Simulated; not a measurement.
# Na3ClO: normal modes, part 3 of 3

The task, for Na3ClO: relax the cell and compute the harmonic modes.

DFT PBEsol, scalar-relativistic, plane waves, PAW.

**5. The reference: the undisturbed cell on the scan's mesh**

input.yaml

```yaml
crystal:
  lattice:
    - [4.4762041894, 0.0, 0.0]
    - [0.0, 4.4762041894, 0.0]
    - [0.0, 0.0, 4.4762041894]
  atoms:
    - { symbol: Na, position: [0.5, 0.0, 0.0] }
    - { symbol: Na, position: [0.0, 0.5, 0.0] }
    - { symbol: Na, position: [0.0, 0.0, 0.5] }
    - { symbol: Cl, position: [0.5, 0.5, 0.5] }
    - { symbol: O, position: [0.0, 0.0, 0.0] }
basis:
  ecutwfc: 420
kpoints:
  mp_grid: { grid: [6, 6, 6] }
hamiltonian:
  xc: pbesol
scf:
  occupations: { method: gaussian, width: 0.05 }
output:
  forces: true
  stress: true
  eigenvalues: true
```

On the command line:

```console
> dft run input.yaml --threads 2 --pin off --max-ram 5120MiB --backend cpu --events-out ev --progress --plain --runs-dir out
```

The log of the run:

```text
Warning: RAYON_NUM_THREADS=2 ignored (pool sized by the plan → 2); use --threads N
Engine: dft, x86_64-unknown-linux-gnu
Pseudopotentials: kind: paw
Pseudopotential: Na, paw, valence charge 9, recommended cutoff 420 eV (normal), Na.paw
Pseudopotential: Cl, paw, valence charge 7, recommended cutoff 420 eV (normal), Cl.paw
Pseudopotential: O, paw, valence charge 6, recommended cutoff 420 eV (normal), O.paw
Functional definition: PBEsol
  exchange = pbesol_x
  correlation = pbesol_c
Crystal: 5 atoms, lattice volume = 89.687 Å³
Basis set: ecut = 420 eV, 1743 PW (Γ), exchange–correlation on 60×60×60 points (8 copies of the dense FFT grid, shifted against one another)
Bands: 25, of which v1, the nominal top of the filled ones, is band 20 counted from 1 (19 counted from 0)
Symmetry: 48 space group operations
Space group: Pm-3m (ITA 221), of the structure as read, at distance tolerance 4.5e-5 Å
k-points: 20 of 216
Non-local potential: Na, projectors of the file, l = 0: 3, l = 1: 2, l = 2: 1
Non-local potential: Cl, projectors of the file, l = 0: 2, l = 1: 2, l = 2: 2
Non-local potential: O, projectors of the file, l = 0: 2, l = 1: 2, l = 2: 1
PAW form: soft (Blöchl's): semilocal exchange-correlation on the pseudo side does not see the compensation charge
PAW frozen core: Na, regenerated for the run's functional, and the local potential with it (the file was generated under x = pbe(κ = 0.804, μ = 0.2195149727645171), c = pbe(β = 0.06672455060314922))
PAW frozen core: Cl, regenerated for the run's functional, and the local potential with it (the file was generated under x = pbe(κ = 0.804, μ = 0.2195149727645171), c = pbe(β = 0.06672455060314922))
PAW frozen core: O, regenerated for the run's functional, and the local potential with it (the file was generated under x = pbe(κ = 0.804, μ = 0.2195149727645171), c = pbe(β = 0.06672455060314922))
PAW one-centre angular grid: Na, 110 points (default); XC on 64 Gauss nodes
PAW one-centre angular grid: Cl, 110 points (default); XC on 64 Gauss nodes
PAW one-centre angular grid: O, 110 points (default); XC on 64 Gauss nodes
Initial density: superposition of atomic densities (neutral atoms: chi_scale 0, normalization atom), corrected by the library's trained network
Initial wavefunctions: pseudopotential atomic-orbital guess
Functional: x = pbesol(κ = 0.804, μ = 0.12345679012345678), c = pbesol(β = 0.046)
SCF iter   1: F=—  HF=-6053.987499 eV  |F-HF|=—  |Δ(HF+E_count)|=         —  Δρ=6.71e-3  dr2=3.36e-2  ethr=1.77e-3  ⟨swp⟩=6.0  Hψ=2118  notcnv=0
preconditioner: auto → Resta (q_TF=auto, 2.385 Å⁻¹)  ε∞=2.3  [insulator: Δε(μ)=2.030 eV  Ē_g=20.315 eV  σ=0.050 eV  W_gap=1.00  n_scr=18 (ndim 8)  ℏωp=22.9 eV  f_vac=0.071  D(μ)=0.00/eV (n_scr^D=0)  ε∞_Penn≈2.3]
SCF iter   2: F=—  HF=-6053.977467 eV  |F-HF|=—  |Δ(HF+E_count)|=   1.00e-2  Δρ=2.88e-3  dr2=8.92e-3  ethr=8.40e-5  ⟨swp⟩=2.0  Hψ=882  notcnv=0  defer=12
SCF iter   3: F=—  HF=-6053.975565 eV  |F-HF|=—  |Δ(HF+E_count)|=   1.90e-3  Δρ=1.08e-3  dr2=9.72e-4  ethr=2.23e-5  ⟨swp⟩=2.0  Hψ=681  notcnv=0
automatic band count: iteration 3 solves 24 bands in place of 25: the levels show a gap, and the empty bands left out lie too high to hold charge; the band table lists the bands solved (type scf.n_extra_bands for more)
SCF iter   4: F=—  HF=-6053.975359 eV  |F-HF|=—  |Δ(HF+E_count)|=   2.06e-4  Δρ=3.85e-4  dr2=1.36e-4  ethr=2.43e-6  ⟨swp⟩=2.0  Hψ=561  notcnv=0
SCF iter   5: F=—  HF=-6053.975337 eV  |F-HF|=—  |Δ(HF+E_count)|=   2.26e-5  Δρ=5.39e-5  dr2=5.11e-6  ethr=3.41e-7  ⟨swp⟩=2.0  Hψ=620  notcnv=0
SCF iter   6: F=—  HF=-6053.976287 eV  |F-HF|=—  |Δ(HF+E_count)|=   9.51e-4  Δρ=2.05e-5  dr2=2.59e-7  ethr=1.28e-8  ⟨swp⟩=2.0  Hψ=880  notcnv=0
SCF iter   7: F=-6053.976287 eV  HF=-6053.976287 eV  |F-HF|=1.31e-8  |Δ(HF+E_count)|=   1.97e-7  Δρ=6.18e-6  dr2=4.24e-8  ethr=2.50e-10  ⟨swp⟩=5.0  Hψ=1813  notcnv=0
SCF 1 converged in 7 iterations: F = -6053.976287 eV  dr2 = 4.24e-8
SCF converged after 7 iterations
Free energy (F): -6053.976287 eV
Harris-Foulkes:  -6053.976287 eV  (|F-HF|=1.31e-8)
Internal energy: -6053.976287 eV  (E = F + TS)
E sigma→0 (E₀):  -6053.976287 eV
Fermi energy:    4.222375 eV
--- Per-component energies (eV) ---
  E_band       = -644.202757
  E_kinetic    = 699.290581
  E_local      = -4475.306683  (includes V_loc(G=0)·N_el)
  E_nonlocal   = 425.581934
  E_hartree    = 1610.634542
  E_xc         = -295.851558
  E_vxc        = -366.262511  (∫ρ·V_xc dr)
  E_paw        = -1553.828994  (= ΣΔE_a)
  E_vpaw       = -148.773631  (= ΣTr[D̂ρ^β])
  E_aug_tail   = 0.002344  (compensation charges beyond the density's cutoff)
  E_ewald      = -2464.776254
  E_core_change = 0.277801  (= ΣΔE_core)
  E_smearing   = -0.000000  (= −TS)
  E_closure    = 0.000000  (closes the sum)
  Σ components = -6053.976287   (vs F -6053.976287, Δ=0.00e0)
--- Forces (eV/Å), atoms counted from 1 ---
  atom   1  Na    -0.00000000    -0.00000000    -0.00000000
  atom   2  Na     0.00000000    -0.00000000     0.00000000
  atom   3  Na     0.00000000     0.00000000     0.00000000
  atom   4  Cl     0.00000000    -0.00000000     0.00000000
  atom   5  O     -0.00000000     0.00000000     0.00000000
  max |Σ_I F_I| component: 4.84e-29 eV/Å
--- Stress (GPa, compression-positive) ---
       -0.014324       0.000000       0.000000
       -0.000000      -0.014324       0.000000
        0.000000       0.000000      -0.014324
  P = ⅓ Tr σ = -0.0143 GPa (-0.143 kbar)
--- Band table (eV; the first three rows and the last of 20) ---
  k-point 0: bands = ["-46.6334", "-46.6141", "-46.6141", "-18.8185", "-18.8185", "-18.8185", "-18.7756", "-18.7756", "-18.7756", "-18.5740", "-18.5740", "-18.5740", "-11.5163", "-11.1325", "0.3107", "0.3107", "0.3107", "3.1705", "3.1705", "3.1705", "5.2729", "8.6414", "8.6414", "12.6519"]
  k-point 1: bands = ["-46.6323", "-46.6152", "-46.6141", "-18.8161", "-18.8146", "-18.8146", "-18.7772", "-18.7772", "-18.7763", "-18.5863", "-18.5760", "-18.5760", "-11.4836", "-11.1245", "0.1340", "0.3311", "0.3311", "2.9190", "3.1403", "3.1403", "5.7887", "8.7787", "8.9076", "12.2153"]
  k-point 2: bands = ["-46.6293", "-46.6181", "-46.6140", "-18.8102", "-18.8052", "-18.8052", "-18.7820", "-18.7820", "-18.7776", "-18.6119", "-18.5802", "-18.5802", "-11.4155", "-11.1108", "-0.1813", "0.3735", "0.3735", "2.5484", "3.0784", "3.0784", "6.8430", "9.0871", "9.0996", "11.7025"]
  k-point 19: bands = ["-46.6203", "-46.6203", "-46.6203", "-18.8446", "-18.8446", "-18.8446", "-18.8164", "-18.7356", "-18.7356", "-18.7356", "-18.5247", "-18.5247", "-11.3222", "-10.8774", "-0.0731", "-0.0731", "-0.0731", "2.5031", "2.5031", "2.5031", "9.7170", "9.7170", "9.7170", "10.6727"]
```

Run time: 0.9 s. Hardware: 2 threads of Intel Xeon Platinum 8488C (Sapphire Rapids), shared host; peak memory 0.48 GiB.

Reference values: F = -6053.9763 eV; pressure -0.01 GPa; largest force 0.000 eV/Å; gap on the mesh 2.10 eV.

**6. Changed: mixing.algorithm anderson, mixing.beta 0.9, mixing.ndim 16**

input.yaml, as its differences from that of step 5:

```diff
@@ -19,5 +19,6 @@
   occupations: { method: gaussian, width: 0.05 }
+  mixing: { algorithm: anderson, beta: 0.9, ndim: 16 }
 output:
   forces: true
+  eigenvalues: true
   stress: true
-  eigenvalues: true
```

On the command line:

```console
> dft run input.yaml --threads 2 --pin off --max-ram 5120MiB --backend cpu --events-out ev --progress --plain --runs-dir out
```

The log of the run:

```text
Warning: RAYON_NUM_THREADS=2 ignored (pool sized by the plan → 2); use --threads N
[... 8 set-up lines as earlier in the session ...]
Crystal: 5 atoms, lattice volume = 89.687 Å³
Basis set: ecut = 420 eV, 1743 PW (Γ), exchange–correlation on 60×60×60 points (8 copies of the dense FFT grid, shifted against one another)
Bands: 25, of which v1, the nominal top of the filled ones, is band 20 counted from 1 (19 counted from 0)
[... 2 set-up lines as earlier in the session ...]
k-points: 20 of 216
[... 13 set-up lines as earlier in the session ...]
SCF iter   1: F=—  HF=-6053.987499 eV  |F-HF|=—  |Δ(HF+E_count)|=         —  Δρ=6.71e-3  dr2=3.36e-2  ethr=1.77e-3  ⟨swp⟩=6.0  Hψ=2118  notcnv=0
preconditioner: auto → none  [insulator: Δε(μ)=2.030 eV  Ē_g=20.315 eV  σ=0.050 eV  W_gap=1.00  n_scr=18 (ndim 16)  ℏωp=22.9 eV  f_vac=0.071  D(μ)=0.00/eV (n_scr^D=0)  ε∞_Penn≈2.3]
SCF iter   2: F=—  HF=-6054.007652 eV  |F-HF|=—  |Δ(HF+E_count)|=   2.02e-2  Δρ=1.31e-2  dr2=1.43e-1  ethr=8.40e-5  ⟨swp⟩=3.0  Hψ=1140  notcnv=0  defer=20  κ⁻¹=1.0e0(r=1)
SCF iter   3: F=—  HF=-6053.977476 eV  |F-HF|=—  |Δ(HF+E_count)|=   3.02e-2  Δρ=2.88e-3  dr2=8.88e-3  ethr=8.40e-5  ⟨swp⟩=2.1  Hψ=702  notcnv=0  defer=20  κ⁻¹=1.1e-1(r=2)
SCF iter   4: F=—  HF=-6053.975378 eV  |F-HF|=—  |Δ(HF+E_count)|=   2.10e-3  Δρ=3.11e-4  dr2=1.11e-4  ethr=2.22e-5  ⟨swp⟩=2.0  Hψ=764  notcnv=0  κ⁻¹=7.0e-3(r=3)
automatic band count: iteration 4 solves 24 bands in place of 25: the levels show a gap, and the empty bands left out lie too high to hold charge; the band table lists the bands solved (type scf.n_extra_bands for more)
SCF iter   5: F=—  HF=-6053.975342 eV  |F-HF|=—  |Δ(HF+E_count)|=   3.57e-5  Δρ=9.35e-5  dr2=3.68e-6  ethr=2.78e-7  ⟨swp⟩=2.1  Hψ=802  notcnv=0  κ⁻¹=2.7e-4(r=4)
SCF iter   6: F=—  HF=-6053.976287 eV  |F-HF|=—  |Δ(HF+E_count)|=   9.45e-4  Δρ=1.72e-5  dr2=1.88e-7  ethr=9.19e-9  ⟨swp⟩=2.0  Hψ=880  notcnv=0  κ⁻¹=3.7e-6(r=5)
SCF iter   7: F=-6053.976287 eV  HF=-6053.976287 eV  |F-HF|=2.98e-9  |Δ(HF+E_count)|=   4.32e-8  Δρ=3.08e-6  dr2=3.46e-9  ethr=2.50e-10  ⟨swp⟩=4.7  Hψ=1657  notcnv=0
SCF 1 converged in 7 iterations: F = -6053.976287 eV  dr2 = 3.46e-9
SCF converged after 7 iterations
Stability not checked: this state was not tested for a lower state beside it, because the mixer in use, unlike msr1, does not test its closes by its own steps (another_mixer; see scf.mixing.algorithm and scf.lower_state_search)
Free energy (F): -6053.976287 eV
Harris-Foulkes:  -6053.976287 eV  (|F-HF|=2.98e-9)
Internal energy: -6053.976287 eV  (E = F + TS)
E sigma→0 (E₀):  -6053.976287 eV
Fermi energy:    4.222386 eV
--- Per-component energies (eV) ---
  E_band       = -644.200563
  E_kinetic    = 699.289847
  E_local      = -4475.305901  (includes V_loc(G=0)·N_el)
  E_nonlocal   = 425.581592
  E_hartree    = 1610.634709
  E_xc         = -295.851255
  E_vxc        = -366.262145  (∫ρ·V_xc dr)
  E_paw        = -1553.829170  (= ΣΔE_a)
  E_vpaw       = -148.773454  (= ΣTr[D̂ρ^β])
  E_aug_tail   = 0.002344  (compensation charges beyond the density's cutoff)
  E_ewald      = -2464.776254
  E_core_change = 0.277801  (= ΣΔE_core)
  E_smearing   = -0.000000  (= −TS)
  E_closure    = 0.000000  (closes the sum)
  Σ components = -6053.976287   (vs F -6053.976287, Δ=0.00e0)
--- Forces (eV/Å), atoms counted from 1 ---
  atom   1  Na    -0.00000000    -0.00000000     0.00000000
  atom   2  Na     0.00000000    -0.00000000     0.00000000
  atom   3  Na     0.00000000     0.00000000    -0.00000000
  atom   4  Cl     0.00000000    -0.00000000    -0.00000000
  atom   5  O     -0.00000000    -0.00000000    -0.00000000
  max |Σ_I F_I| component: 4.89e-29 eV/Å
--- Stress (GPa, compression-positive) ---
       -0.014498      -0.000000       0.000000
        0.000000      -0.014498       0.000000
       -0.000000       0.000000      -0.014498
  P = ⅓ Tr σ = -0.0145 GPa (-0.145 kbar)
--- Band table (eV; the first three rows and the last of 20) ---
  k-point 0: bands = ["-46.6334", "-46.6140", "-46.6140", "-18.8184", "-18.8184", "-18.8184", "-18.7755", "-18.7755", "-18.7755", "-18.5740", "-18.5740", "-18.5740", "-11.5161", "-11.1325", "0.3109", "0.3109", "0.3109", "3.1705", "3.1705", "3.1705", "5.2730", "8.6415", "8.6415", "12.6520"]
  k-point 1: bands = ["-46.6322", "-46.6152", "-46.6140", "-18.8160", "-18.8146", "-18.8146", "-18.7771", "-18.7771", "-18.7762", "-18.5863", "-18.5760", "-18.5760", "-11.4834", "-11.1245", "0.1342", "0.3313", "0.3313", "2.9189", "3.1402", "3.1402", "5.7888", "8.7788", "8.9077", "12.2153"]
  k-point 2: bands = ["-46.6293", "-46.6181", "-46.6140", "-18.8101", "-18.8051", "-18.8051", "-18.7820", "-18.7820", "-18.7776", "-18.6119", "-18.5802", "-18.5802", "-11.4153", "-11.1109", "-0.1812", "0.3737", "0.3737", "2.5484", "3.0784", "3.0784", "6.8431", "9.0872", "9.0997", "11.7026"]
  k-point 19: bands = ["-46.6203", "-46.6203", "-46.6203", "-18.8445", "-18.8445", "-18.8445", "-18.8163", "-18.7356", "-18.7356", "-18.7356", "-18.5247", "-18.5247", "-11.3219", "-10.8774", "-0.0730", "-0.0730", "-0.0730", "2.5031", "2.5031", "2.5031", "9.7170", "9.7170", "9.7170", "10.6728"]
```

Wall time 0.97 s (2 threads of Intel Xeon Platinum 8488C (Sapphire Rapids), shared host); peak memory 0.47 GiB.

| run | ending | energy change | pressure (GPa) | gap (eV) | force (eV/Å) | cycles | time |
| --- | --- | --- | --- | --- | --- | --- | --- |
| step 5 | converged | 0 | 0.0 | 2.10 | 0.00 | 7 | 0.9 s |
| variant | converged | 0.0 meV/atom | 0.0 | 2.10 | 0.00 | 7 | 0.97 s |

Energy and cycle count are those of the reference, so the change (mixing) left the result and the number of cycles as they were.

**7. Normal modes**

input.yaml, as its differences from that of step 5:

```diff
@@ -20,4 +20,8 @@
 output:
-  forces: true
-  stress: true
   eigenvalues: true
+phonons:
+  method: fd
+  supercell: [1, 1, 1]
+  amplitude: 0.02
+  eigenvectors: true
+  dielectric: false
```

On the command line:

```console
> dft run input.yaml --threads 2 --pin off --max-ram 5120MiB --backend cpu --events-out ev --progress --plain --runs-dir out
```

The log of the run, cut to the lines that bear on the results:

```text
Warning: RAYON_NUM_THREADS=2 ignored (pool sized by the plan → 2); use --threads N
[...]
[... 5 set-up lines as earlier in the session ...]
[...]
Crystal: 5 atoms, lattice volume = 89.687 Å³
[...]
  ASR residual: 3.984e-3 → 0.000e0 eV/Å²; symmetrization residual: 2.397e-4 eV/Å²
  largest component of a force at the reference: 2.3e-29 eV/Å
  ASR residual per site (eV/Å²): 3.98e-3 3.98e-3 3.98e-3 8.42e-5 2.01e-3
  Γ frequencies (cm⁻¹): 0.00 0.00 0.00 75.37 75.37 75.37 91.95 91.95 91.95 216.77 216.77 216.77 404.06 404.06 404.06
  density of states and harmonic sums: on the 14×14×14 q-mesh, interpolated from the force constants of a 1×1×1 supercell (no non-analytic term)
  largest difference from the sums on the solved wave vectors: F 4.80e-1 eV, S 7.39e-4 and C_V 2.58e-4 eV/K
[...]
```

Run time: 8 s. Hardware: 2 threads of Intel Xeon Platinum 8488C (Sapphire Rapids), shared host; peak memory 0.61 GiB.

The modes, lowest first (cm⁻¹, without the LO–TO term): 1: 0, 2: 0, 3: 0, 4: 75, 5: 75, 6: 75, 7: 92, 8: 92, 9: 92, 10: 217, 11: 217, 12: 217, 13: 404, 14: 404, 15: 404. Three modes near zero are the rigid translations.

**8. Summary of results**

What follows sums up all 3 parts. Changes of volume or cell count from the first structure of part 1.

```
                                                                                    quantity                                                                      value
                                                                                relaxed cell  a = 4.476 Å, b = 4.476 Å, c = 4.476 Å, α = 90.00°, β = 90.00°, γ = 90.00°
                                                                        space group (0.01 Å)                                                            Pm-3m (No. 221)
                                                                                      volume                                                              17.94 Å³/atom
                     formation energy (elements from runs with the same settings, not shown)                                                              -1.47 eV/atom
                                                                                       modes                                                      15 from 0 to 404 cm⁻¹
 step 4, run with xc revpbe, occupations.method tetrahedron, width left out (against step 3)                    converged; the final volume goes from 89.69 to 98.14 Å³
step 6, run with mixing.algorithm anderson, mixing.beta 0.9, mixing.ndim 16 (against step 5)                                                               0.0 meV/atom
```

In words: The cell shrank by 1.3 % in volume on relaxing. The start is a reported cell, which holds thermal expansion that this zero-temperature run lacks. The cell is stable against its own zone-centre modes, which says nothing of other wave vectors.
